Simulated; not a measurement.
# YTl: what the functional changes

Aim: hold the geometry of YTl and change the functional (LDA, PBEsol, r²SCAN), with LAPW and PAW, to see how pressure and electronic structure move. Some runs scale the volume too.

Method: DFT, scalar-relativistic, functionals as named in each step.

## 1. The structure to begin with

It takes space group Pm-3m (No. 221, cubic). Conventional cell: a = 3.751 Å, b = 3.751 Å, c = 3.751 Å, α = 90.00°, β = 90.00°, γ = 90.00°. Around Y (site symmetry m-3m) lie 8 Tl at 3.25 Å. Tl (site symmetry m-3m) is surrounded by 8 Y at 3.25 Å.

Structure file:

```xyz
2
Lattice="3.7510 0.0000 0.0000 0.0000 3.7510 0.0000 0.0000 0.0000 3.7510" Properties=species:S:1:pos:R:3 pbc="T T T"
Y     1.8755    1.8755    1.8755
Tl    0.0000    0.0000    0.0000
```

Atoms are numbered in the order of the input: Y1, Tl2.

## 2. LDA, LAPW

input.yaml reads:

```yaml
crystal:
  lattice:
    - [3.751, 0.0, 0.0]
    - [0.0, 3.751, 0.0]
    - [0.0, 0.0, 3.751]
  atoms:
    - { symbol: "Y", position: [0.5, 0.5, 0.5] }
    - { symbol: Tl, position: [0.0, 0.0, 0.0] }
kpoints:
  mp_grid: { grid: [11, 11, 11] }
  band_path:
    path:
      - [0.0, 0.0, 0.0]
      - [0.0, 0.5, 0.0]
      - [0.5, 0.5, 0.0]
      - [0.0, 0.0, 0.0]
      - [0.5, 0.5, 0.5]
      - [0.0, 0.5, 0.0]
      - [0.5, 0.5, 0.5]
      - [0.5, 0.5, 0.0]
    npoints: 5
scf:
  occupations: { method: fermi_dirac, width: 0.08 }
hamiltonian:
  xc: lda
  pseudopotentials: { kind: all_electron, lapw: { basis_error: 0.00025 } }
output:
  forces: true
  stress: true
  eigenvalues: true
```

Launch:

```bash
$ dft run input.yaml --threads 1 --pin off --max-ram 2048MiB --backend cpu --events-out ev --progress --plain --runs-dir out
```

The log of the run, shortened:

```text
LAPW: plane waves up to 7.218 Å⁻¹, error target 2.5e-4 eV per atom; small_component_spin mean_spin; Y in spheres of 1.561 Å, 27 of its electrons in bands, Dirac shells []; Tl in spheres of 1.687 Å, 35 of its electrons in bands, Dirac shells []
[...]
Pseudopotentials: kind: all_electron
Pseudopotential: Y, LAPW, valence charge 27, Koelling and Harmon's equation, gaussian nucleus
Pseudopotential: Tl, LAPW, valence charge 35, Koelling and Harmon's equation, gaussian nucleus
Functional definition: SPW92
[...]
Crystal: 2 atoms, lattice volume = 52.777 Å³
Basis set: ecut = 198.51788569805026 eV, 341 PW (Γ), exchange–correlation at level 2
Bands: 38, of which v1, the nominal top of the filled ones, is band 31 counted from 1 (30 counted from 0)
Symmetry: 48 space group operations
Space group: Pm-3m (ITA 221), of the structure as read, at distance tolerance 3.8e-5 Å
k-points: 56 of 1331
[...]
SCF iter   1: F=—  HF=-642496.397860 eV  |F-HF|=—  |Δ(HF+E_count)|=         —  Δρ=8.52e-3  dr2=5.55e-2  ethr=8.94e-5  ⟨swp⟩=3.1  Hψ=13124  notcnv=0
[...]
the basis was enlarged: its passes take 239.5 KiB over the memory plan, 1 of 1 planned eigensolver slots
[...]
SCF iter  10: F=-642496.233807 eV  HF=-642496.233807 eV  |F-HF|=1.58e-8  |Δ(HF+E_count)|=   6.45e-8  Δρ=9.98e-6  dr2=7.42e-8  ethr=3.13e-10  ⟨swp⟩=2.0  Hψ=6431  notcnv=0
[...]
NSCF: frozen V_eff on 36 k-points
SCF converged after 10 iterations
Free energy (F): -642496.233807 eV
[...]
E sigma→0 (E₀):  -642496.219514 eV
Entropy (-TS):   -0.028586 eV (-14.293 meV/atom)
Fermi energy:    15.548141 eV
[...]
--- Forces (eV/Å), atoms counted from 1 ---
  atom   1  Y     -0.00000000    -0.00000000    -0.00000000
  atom   2  Tl    -0.00000000    -0.00000000     0.00000000
[...]
--- Stress (GPa, compression-positive) ---
       -2.987444       0.000000       0.000000
        0.000000      -2.987444       0.000000
        0.000000       0.000000      -2.987444
  P = ⅓ Tr σ = -2.9874 GPa (-29.874 kbar)
--- Band table (eV; the first three rows and the last of 56) ---
[...]
```

It took 28 s on 1 thread of Arm Neoverse V2, shared host; peak memory 0.41 GiB.

This run gives: pressure -2.99 GPa; no gap.

## 3. LDA, PAW

Changes to input.yaml since step 2:

```diff
@@ -25,3 +25,3 @@
   xc: lda
-  pseudopotentials: { kind: all_electron, lapw: { basis_error: 0.00025 } }
+  pseudopotentials: { kind: paw }
 output:
@@ -30 +30,2 @@
   eigenvalues: true
+  efg: { contact_densities: true }
```

Launch:

```bash
$ dft run input.yaml --threads 1 --pin off --max-ram 2048MiB --backend cpu --events-out ev --progress --plain --runs-dir out
```

The log of the run, shortened:

```text
Y, Tl: output.efg is read without spin–orbit coupling, which moves field gradients at and beside such atoms by some per cent and up to a factor of two; PAW files take it under magnetization.noncollinear and magnetization.spin_orbit
[...]
Pseudopotentials: kind: paw
Pseudopotential: Y, paw, valence charge 11, recommended cutoff 420 eV (normal)
Pseudopotential: Tl, paw, valence charge 13, recommended cutoff 420 eV (normal)
Functional definition: SPW92
[...]
Crystal: 2 atoms, lattice volume = 52.777 Å³
Basis set: ecut = 420 eV, 1021 PW (Γ)
Bands: 16, of which v1, the nominal top of the filled ones, is band 12 counted from 1 (11 counted from 0)
Symmetry: 48 space group operations
Space group: Pm-3m (ITA 221), of the structure as read, at distance tolerance 3.8e-5 Å
k-points: 56 of 1331
[...]
  atom   1  Y      0.00000000     0.00000000    -0.00000000
  atom   2  Tl     0.00000000     0.00000000     0.00000000
[...]
--- Stress (GPa, compression-positive) ---
       -2.997436       0.000000       0.000000
        0.000000      -2.997436      -0.000000
        0.000000      -0.000000      -2.997436
  P = ⅓ Tr σ = -2.9974 GPa (-29.974 kbar)
--- PAW observables at the nuclei: V_zz in 10²¹ V/m², potentials from the cell's mean, atoms counted from 1 ---
  atom   1  Y  V_zz =    +0.000000   η = 0.0000   by run symmetry: forbidden
            electrostatic potential = -5719.227721 V   contact ρ = 441927.683802 e/Å³
  atom   2  Tl V_zz =    -0.000000   η = 0.0000   by run symmetry: forbidden
            electrostatic potential = -17135.628509 V   contact ρ = 15225039.093527 e/Å³
--- Band table (eV; the first three rows and the last of 56) ---
  k-point 0: bands = ["-31.1250", "-11.0844", "-11.0844", "-11.0844", "0.1028", "0.1028", "0.3465", "0.3465", "0.3465", "2.7266", "11.6641", "11.6641", "14.8614", "14.8614", "14.8614", "15.2740"]
[...]
```

It took 5.2 s on 1 thread of Arm Neoverse V2, shared host; peak memory 0.39 GiB.

This run gives: pressure -3.00 GPa; no gap.

## 4. LDA, LAPW, volume × 0.96

input.yaml reads:

```yaml
crystal:
  lattice:
    - [3.7003045963, 0.0, 0.0]
    - [0.0, 3.7003045963, 0.0]
    - [0.0, 0.0, 3.7003045963]
  atoms:
    - { symbol: "Y", position: [0.5, 0.5, 0.5] }
    - { symbol: Tl, position: [0.0, 0.0, 0.0] }
kpoints:
  mp_grid: { grid: [11, 11, 11] }
scf:
  occupations: { method: fermi_dirac, width: 0.08 }
hamiltonian:
  xc: lda
  pseudopotentials: { kind: all_electron, lapw: { basis_error: 0.00025 } }
output:
  forces: true
  stress: true
  eigenvalues: true
```

Launch:

```bash
$ dft run input.yaml --threads 1 --pin off --max-ram 2048MiB --backend cpu --events-out ev --progress --plain --runs-dir out
```

The log of the run, shortened:

```text
LAPW: plane waves up to 7.326 Å⁻¹, error target 2.5e-4 eV per atom; small_component_spin mean_spin; Y in spheres of 1.538 Å, 27 of its electrons in bands, Dirac shells []; Tl in spheres of 1.667 Å, 35 of its electrons in bands, Dirac shells []
[...]
Pseudopotentials: kind: all_electron
Pseudopotential: Y, LAPW, valence charge 27, Koelling and Harmon's equation, gaussian nucleus
Pseudopotential: Tl, LAPW, valence charge 35, Koelling and Harmon's equation, gaussian nucleus
Functional definition: SPW92
[...]
Crystal: 2 atoms, lattice volume = 50.666 Å³
Basis set: ecut = 204.49724606226755 eV, 341 PW (Γ), exchange–correlation at level 2
Bands: 38, of which v1, the nominal top of the filled ones, is band 31 counted from 1 (30 counted from 0)
Symmetry: 48 space group operations
Space group: Pm-3m (ITA 221), of the structure as read, at distance tolerance 3.7e-5 Å
k-points: 56 of 1331
[...]
SCF iter   1: F=—  HF=-642496.434882 eV  |F-HF|=—  |Δ(HF+E_count)|=         —  Δρ=8.21e-3  dr2=3.96e-2  ethr=6.38e-5  ⟨swp⟩=3.1  Hψ=13261  notcnv=0
[...]
the basis was enlarged: its passes take 241.7 KiB over the memory plan, 1 of 1 planned eigensolver slots
[...]
SCF iter  10: F=-642496.257234 eV  HF=-642496.257234 eV  |F-HF|=2.78e-8  |Δ(HF+E_count)|=   1.28e-8  Δρ=6.67e-6  dr2=3.62e-8  ethr=2.25e-10  ⟨swp⟩=2.0  Hψ=6425  notcnv=0
[...]
SCF converged after 10 iterations
Free energy (F): -642496.257234 eV
[...]
E sigma→0 (E₀):  -642496.244423 eV
Entropy (-TS):   -0.025621 eV (-12.811 meV/atom)
Fermi energy:    16.294504 eV
[...]
--- Forces (eV/Å), atoms counted from 1 ---
  atom   1  Y     -0.00000000     0.00000000    -0.00000000
  atom   2  Tl    -0.00000000     0.00000000    -0.00000000
[...]
--- Stress (GPa, compression-positive) ---
       -0.463035       0.000000       0.000000
        0.000000      -0.463035       0.000000
        0.000000       0.000000      -0.463035
  P = ⅓ Tr σ = -0.4630 GPa (-4.630 kbar)
--- Band table (eV; the first three rows and the last of 56) ---
[...]
```

It took 24 s on 1 thread of Arm Neoverse V2, shared host; peak memory 0.41 GiB.

In short: pressure -0.46 GPa; no gap.

## 5. LDA, PAW, volume × 0.96

Changes to input.yaml since step 4:

```diff
@@ -14,3 +14,3 @@
   xc: lda
-  pseudopotentials: { kind: all_electron, lapw: { basis_error: 0.00025 } }
+  pseudopotentials: { kind: paw }
 output:
@@ -19 +19,2 @@
   eigenvalues: true
+  efg: { contact_densities: true }
```

Launch:

```bash
$ dft run input.yaml --threads 1 --pin off --max-ram 2048MiB --backend cpu --events-out ev --progress --plain --runs-dir out
```

The log of the run, shortened:

```text
Y, Tl: output.efg is read without spin–orbit coupling, which moves field gradients at and beside such atoms by some per cent and up to a factor of two; PAW files take it under magnetization.noncollinear and magnetization.spin_orbit
[...]
Pseudopotentials: kind: paw
Pseudopotential: Y, paw, valence charge 11, recommended cutoff 420 eV (normal)
Pseudopotential: Tl, paw, valence charge 13, recommended cutoff 420 eV (normal)
Functional definition: SPW92
[...]
Crystal: 2 atoms, lattice volume = 50.666 Å³
Basis set: ecut = 420 eV, 1021 PW (Γ)
Bands: 16, of which v1, the nominal top of the filled ones, is band 12 counted from 1 (11 counted from 0)
Symmetry: 48 space group operations
Space group: Pm-3m (ITA 221), of the structure as read, at distance tolerance 3.7e-5 Å
k-points: 56 of 1331
[...]
  atom   1  Y      0.00000000     0.00000000     0.00000000
  atom   2  Tl     0.00000000    -0.00000000    -0.00000000
[...]
--- Stress (GPa, compression-positive) ---
       -0.475501      -0.000000       0.000000
        0.000000      -0.475501       0.000000
        0.000000      -0.000000      -0.475501
  P = ⅓ Tr σ = -0.4755 GPa (-4.755 kbar)
--- PAW observables at the nuclei: V_zz in 10²¹ V/m², potentials from the cell's mean, atoms counted from 1 ---
  atom   1  Y  V_zz =    -0.000000   η = 0.0000   by run symmetry: forbidden
            electrostatic potential = -5720.163836 V   contact ρ = 441927.492206 e/Å³
  atom   2  Tl V_zz =    -0.000000   η = 0.0000   by run symmetry: forbidden
            electrostatic potential = -17136.348343 V   contact ρ = 15225038.993589 e/Å³
--- Band table (eV; the first three rows and the last of 56) ---
  k-point 0: bands = ["-30.3993", "-10.3636", "-10.3636", "-10.3636", "0.6026", "0.6026", "0.8810", "0.8810", "0.8810", "3.1259", "12.2469", "12.2469", "15.5846", "15.5846", "15.5846", "16.0392"]
[...]
```

It took 4.1 s on 1 thread of Arm Neoverse V2, shared host; peak memory 0.39 GiB.

This run gives: pressure -0.48 GPa; no gap.

[end of part 1 of 2]
